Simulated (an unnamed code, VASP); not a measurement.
# Cross-check of Mg36H (interstitial H in hcp Mg, hop from a tetrahedral to the next octahedral site) between VASP and the unnamed code, part 2 of 2

Aim: how closely do two programs agree when they are given the same cell, functional and k mesh? The unnamed-code run is a path of several images between two structures; VASP solves one of them, and the two are compared there.

VASP 6.6.1 and the unnamed code.

So far. Step 4 (Side by side): The largest component of a force difference here is 3 meV/Å. Step 5 (unnamed code: path of images, PBE with D3(BJ)): This is the run of step 2 again, met here at its other cell.

## (6) VASP: single point, PBE with D3(BJ), pair 2

Level of this step: PBE with D3(BJ); plane waves and PAW (Mg, H) (VASP).

The same cell, functional, mesh and smearing now go to VASP, with its own data sets.

Input file INCAR:

```
SYSTEM = Mg36H
PREC = Accurate
ENCUT = 520
EDIFF = 1E-06
NELM = 120
ISMEAR = 1
SIGMA = 0.1
LREAL = Auto
ALGO = Normal
GGA = PE
IVDW = 12
NBANDS = 62
LORBIT = 11
LWAVE = .FALSE.
LCHARG = .FALSE.
ISIF = 2
LASPH = .TRUE.
GGA_COMPAT = .FALSE.
```

Input file POSCAR:

```
Mg36H
1.0
    9.3909014558      0.0000000000      0.0000000000
   -4.6954507279      8.1327592252      0.0000000000
    0.0000000000      0.0000000000     10.2390153442
Mg H
36 1
Direct
    0.1119458092      0.2227777744      0.1250924974
    0.2212768898      0.1091672550      0.3748885875
    0.1092846398      0.2208482940      0.6262258415
    0.2222541807      0.1112451476      0.8755159260
    0.1116822195      0.5564636644      0.1239185564
    0.2117023025      0.4395853733      0.3714380604
    0.1105833447      0.5558318985      0.6256554742
    0.2216897940      0.4444259199      0.8748874476
    0.1110521957      0.8886129295      0.1244419465
    0.2221050161      0.7768943879      0.3753742788
    0.1113022764      0.8891835845      0.6248214096
    0.2222533645      0.7789229737      0.8752764498
    0.4441114566      0.2227600682      0.1246806414
    0.5551760268      0.1102210179      0.3756519422
    0.4446052229      0.2212839395      0.6258509031
    0.5566934798      0.1119318764      0.8752954946
    0.4447495126      0.5561904484      0.1212677155
    0.5618804010      0.4397666156      0.3704967590
    0.4449569825      0.5574253306      0.6336906218
    0.5560843913      0.4446305245      0.8743931618
    0.4445892440      0.8893363002      0.1262750330
    0.5546513933      0.7756954098      0.3762932148
    0.4443545683      0.8886697368      0.6254154120
    0.5566479851      0.7799656702      0.8771658893
    0.7781097046      0.2229422942      0.1253629335
    0.8883152484      0.1103165574      0.3757496078
    0.7773215695      0.2218266827      0.6244875884
    0.8883137136      0.1118801104      0.8754746134
    0.7783853500      0.5566558501      0.1234967385
    0.8892895010      0.4450412092      0.3751330446
    0.7785052088      0.5560153541      0.6255199142
    0.8886687107      0.4440194158      0.8744265634
    0.7781677968      0.8893280619      0.1263656667
    0.8884975456      0.7770932134      0.3753300362
    0.7773821888      0.8885005445      0.6254587756
    0.8900984354      0.7790942563      0.8751777098
    0.4198639350      0.5052200472      0.4503653765
```

Input file KPOINTS:

```
Automatic mesh
0
Gamma
3 3 3
0 0 0
```

The projector-augmented-wave data sets are Mg and H (PBE family, release 64).

The run is started by

```
export OMP_NUM_THREADS=4
mpirun -np 1 vasp_std
```

Log:

```text
[... set-up lines as in an earlier step ...]
 entering main loop
       N       E                     dE             d eps       ncg     rms          rms(c)
DAV:   1     0.773482847175E+02    0.77348E+02   -0.21446E+04  1736   0.866E+02
DAV:   2    -0.500504217739E+02   -0.12740E+03   -0.11856E+03  2026   0.996E+01
DAV:   3    -0.574980729496E+02   -0.74477E+01   -0.71655E+01  2192   0.192E+01
DAV:   4    -0.576396678851E+02   -0.14159E+00   -0.14074E+00  2040   0.281E+00
[...]
DAV:  12    -0.569559881779E+02   -0.16838E-04   -0.55137E-05  2024   0.174E-02    0.583E-03
DAV:  13    -0.569559893559E+02   -0.11781E-05   -0.27358E-06  1880   0.517E-03    0.124E-03
DAV:  14    -0.569559895796E+02   -0.22365E-06   -0.24644E-06  1536   0.283E-03
   1 F= -.67856753E+02 E0= -.67862925E+02  d E =0.185160E-01
```

Hardware: 1 × NVIDIA H100 80GB HBM3 (shared with other runs) with 1 MPI rank × 4 threads of AMD EPYC 7R13 (Zen 3), shared host.

OUTCAR, selected parts (step 6):

```text
 Edisp (eV)  -10.90076

  Total       2.00844     1.70705    -2.79845     0.01677    -0.00036    -0.00449
  in kB       4.11496     3.49746    -5.73356     0.03436    -0.00074    -0.00919
  external pressure =        0.63 kB  Pullay stress =        0.00 kB

 POSITION                                       TOTAL-FORCE (eV/Angst)
 -----------------------------------------------------------------------------------
      0.00523      1.81180      1.28082        -0.000506     -0.005820      0.002617
      1.56540      0.88783      3.83849         0.001372     -0.004457      0.006454
     -0.01070      1.79611      6.41194         0.004961     -0.005504      0.001607
      1.56482      0.90473      8.96442         0.000743     -0.006185      0.003795
     -1.56405      4.52559      1.26880         0.005047     -0.003776      0.008632
     -0.07598      3.57504      3.80316        -0.012142     -0.029081      0.009496
     -1.57140      4.52045      6.40610         0.003065     -0.004515      0.002200
     -0.00491      3.61441      8.95799        -0.002209     -0.003590      0.001031
     -3.12956      7.22688      1.27416         0.000517     -0.002363      0.001383
     -1.56210      6.31830      3.84346        -0.003505     -0.002726      0.002209
     -3.12989      7.23152      6.39756        -0.000561     -0.010847      0.006545
     -1.57023      6.33479      8.96197         0.000672     -0.004194      0.004047
      3.12465      1.81165      1.27661         0.000626     -0.005697      0.005454
      4.69607      0.89640      3.84631         0.006026     -0.016975     -0.000162
[...]
-----------------------------------------------------------------------------------
    total drift:                               -0.000399     -0.001174      0.000779

  FREE ENERGIE OF THE ION-ELECTRON SYSTEM (eV)
  ---------------------------------------------------
  free  energy   TOTEN  =       -67.8567527907 eV

  energy  without entropy=      -67.8752687688  energy(sigma->0) =      -67.86292478

[... 1 part as in an earlier step ...]

[... 1 further part left out ...]
[key lines of the parts left out:]
E-fermi :   2.7768
```

The run ends at a pressure of 0.06 GPa, with forces up to 0.38 eV/Å.

## (7) Differences

What differs besides the data sets and the points named for the pairs above, as far as they apply: the data sets hold 361 valence electrons in the unnamed code (on its default PAW (the set named soft_2) files) and 73 in VASP. Total energies have different zeros and are not compared.

Forces on 8 of the 37 atoms, those with the largest forces and the largest differences (eV/Å; atoms numbered as in POSCAR):

```csv
atom,"unnamed code x, y, z","VASP x, y, z"
Mg5,"0.004, -0.004, 0.007","0.005, -0.004, 0.009"
Mg6,"-0.013, -0.030, 0.008","-0.012, -0.029, 0.009"
Mg14,"0.006, -0.018, 0.001","0.006, -0.017, 0.000"
Mg18,"0.008, -0.033, 0.021","0.007, -0.033, 0.022"
Mg19,"0.006, -0.034, 0.002","0.006, -0.034, 0.000"
Mg22,"-0.001, -0.052, 0.022","-0.001, -0.054, 0.023"
Mg26,"-0.005, -0.019, 0.002","-0.006, -0.019, 0.002"
H37,"-0.004, 0.353, -0.141","-0.004, 0.355, -0.142"
```

The forces differ by 0.7 meV/Å r.m.s., which is 1.7 % of the r.m.s. force of 0.038 eV/Å (both taken over all components).

## (8) the unnamed code: path of images, PBE with D3(BJ)

A single point takes one fixed geometry, so differences don't come from the geometry; what else differs is listed under the comparison.

The unnamed-code run is a path of several images between two structures; VASP solves one of them, and the two are compared there.

This is the run of step 2 again, met here at its other cell.

## (9) VASP: single point, PBE with D3(BJ), pair 3

The same cell, functional, mesh and smearing now go to VASP, with its own data sets.

INCAR is that of step 6.

Input file POSCAR:

```
Mg36H
1.0
    9.3909014558      0.0000000000      0.0000000000
   -4.6954507279      8.1327592252      0.0000000000
    0.0000000000      0.0000000000     10.2390153442
Mg H
36 1
Direct
    0.1119031715      0.2224282006      0.1253359778
    0.2209340045      0.1085798775      0.3745858240
    0.1085854833      0.2204004755      0.6266368185
    0.2220095439      0.1107096589      0.8755584105
    0.1109266438      0.5556338107      0.1236012407
    0.2150867558      0.4428704822      0.3709874311
    0.1100128593      0.5551270946      0.6258616463
    0.2215741159      0.4435916397      0.8749477073
    0.1104818669      0.8874788740      0.1247109177
    0.2218897658      0.7760170719      0.3755548625
    0.1113514726      0.8891716575      0.6245908210
    0.2217676350      0.7780773812      0.8752016379
    0.4437503440      0.2223560233      0.1248288978
    0.5549253171      0.1113816326      0.3759246246
    0.4446354819      0.2212635282      0.6259803101
    0.5559234827      0.1108231506      0.8756993420
    0.4447180952      0.5562015147      0.1230493322
    0.5622832767      0.4430935308      0.3694918772
    0.4461347322      0.5603083620      0.6332932203
    0.5554212800      0.4438607980      0.8743302651
    0.4439616057      0.8894323316      0.1260530390
    0.5571121017      0.7807437580      0.3747221653
    0.4438959898      0.8879600146      0.6253448974
    0.5563591288      0.7793773090      0.8781331698
    0.7777063736      0.2221043252      0.1256300491
    0.8897243899      0.1115765234      0.3760548129
    0.7764840583      0.2204802762      0.6249043277
    0.8878639452      0.1107288406      0.8759439945
    0.7783974088      0.5558955915      0.1229965927
    0.8889453658      0.4443080017      0.3752994669
    0.7784895760      0.5554290832      0.6257709149
    0.8883395109      0.4432826425      0.8745515754
    0.7788908202      0.8894374959      0.1261563692
    0.8878619718      0.7762974195      0.3755136476
    0.7769276053      0.8876294994      0.6253812290
    0.8897970716      0.7783303089      0.8750702776
    0.3935870653      0.4515965490      0.4675257180
```

KPOINTS is that of step 6.

Log:

```text
[... set-up lines as in an earlier step ...]
 entering main loop
       N       E                     dE             d eps       ncg     rms          rms(c)
DAV:   1     0.774342104284E+02    0.77434E+02   -0.21445E+04  1736   0.866E+02
DAV:   2    -0.499877162212E+02   -0.12742E+03   -0.11855E+03  2042   0.995E+01
DAV:   3    -0.574109101045E+02   -0.74232E+01   -0.71526E+01  2192   0.192E+01
DAV:   4    -0.575501902848E+02   -0.13928E+00   -0.13850E+00  2056   0.280E+00
[...]
DAV:  12    -0.568533356994E+02   -0.17423E-04   -0.66786E-05  2010   0.192E-02    0.610E-03
DAV:  13    -0.568533370788E+02   -0.13794E-05   -0.34329E-06  1928   0.548E-03    0.142E-03
DAV:  14    -0.568533372217E+02   -0.14291E-06   -0.25325E-06  1530   0.302E-03
   1 F= -.67754199E+02 E0= -.67760336E+02  d E =0.184108E-01
```

Hardware: 1 × NVIDIA H100 80GB HBM3 (shared with other runs) with 1 MPI rank × 4 threads of AMD EPYC 7R13 (Zen 3), shared host.

Parts of OUTCAR (step 9):

```text
 Edisp (eV)  -10.90086

  Total       1.89257     1.97892    -2.75733     0.02645    -0.23247    -0.00806
  in kB       3.87756     4.05448    -5.64932     0.05418    -0.47630    -0.01652
  external pressure =        0.76 kB  Pullay stress =        0.00 kB

 POSITION                                       TOTAL-FORCE (eV/Angst)
 -----------------------------------------------------------------------------------
      0.00647      1.80896      1.28332         0.000901      0.001725      0.001765
      1.56494      0.88305      3.83539         0.002219      0.004935      0.002107
     -0.01516      1.79246      6.41614         0.004427      0.002653      0.000295
      1.56504      0.90037      8.96486        -0.000173      0.000136      0.000822
     -1.56725      4.51884      1.26556         0.002511      0.000039      0.001580
     -0.05962      3.60176      3.79855        -0.007560      0.003326     -0.004932
     -1.57345      4.51471      6.40821        -0.000513      0.000999      0.001030
     -0.00208      3.60762      8.95860         0.000444      0.002107     -0.004108
     -3.12959      7.21765      1.27692         0.001042     -0.000169     -0.000200
     -1.56001      6.31116      3.84531        -0.001481      0.001337      0.000012
     -3.12937      7.23142      6.39520        -0.001457     -0.001316     -0.000368
     -1.57083      6.32792      8.96120        -0.000018     -0.000906     -0.000417
      3.12315      1.80837      1.27812        -0.000148      0.002552      0.003742
      4.68826      0.90584      3.84910        -0.000738      0.002014     -0.002709
[...]
-----------------------------------------------------------------------------------
    total drift:                               -0.001372     -0.004035      0.000194

  FREE ENERGIE OF THE ION-ELECTRON SYSTEM (eV)
  ---------------------------------------------------
  free  energy   TOTEN  =       -67.7541989682 eV

  energy  without entropy=      -67.7726097235  energy(sigma->0) =      -67.76033589

[... 1 part as in an earlier step ...]

[... 1 further part left out ...]
[key lines of the parts left out:]
E-fermi :   2.7739
```

The run ends at a pressure of 0.08 GPa, with forces up to 0.021 eV/Å.

## (10) Comparison

What differs besides the data sets and the points named for the pairs above, as far as they apply: the data sets hold 361 valence electrons in the unnamed code (on its default PAW (the set named soft_2) files) and 73 in VASP. Total energies have different zeros and are not compared.

The forces differ by 0.57 meV/Å r.m.s.; no other quantity is compared for this pair.

## (11) Outcome

```
r.m.s. force difference (single point, PBE with D3(BJ), pair 1) : 0.6 meV/Å
r.m.s. force difference (single point, PBE with D3(BJ), pair 2) : 0.65 meV/Å
r.m.s. force difference (single point, PBE with D3(BJ), pair 3) : 0.57 meV/Å
```

What this shows: The r.m.s. force difference is 0.65 meV/Å (single point, PBE with D3(BJ), pair 2), within the 12 meV/Å picked in this series as the mark of a large difference. The data sets hold unlike numbers of valence electrons (361 in the unnamed code and 73 in VASP), so part of the differences may come from the potentials. 2 further pairs of this series are not shown here. Such differences can come from data sets, numerical settings and the points named under the comparisons, not from the functional's error against experiment.

[Lines on the potential files, build, host, timing and source positions are cut from VASP's logs without a mark.]

[Logs are printed without paths, hosts, clocks, repeated set-up lines and the standing remarks that a program may print on its own settings, such as how far it seeks lower states.]

[Hosts, paths, dates, database ids (printed as entryN), source tags and the programs' standing remarks are cut or masked in the printed files.]

[VASP runs that did not converge can be left out without a line of their own.]
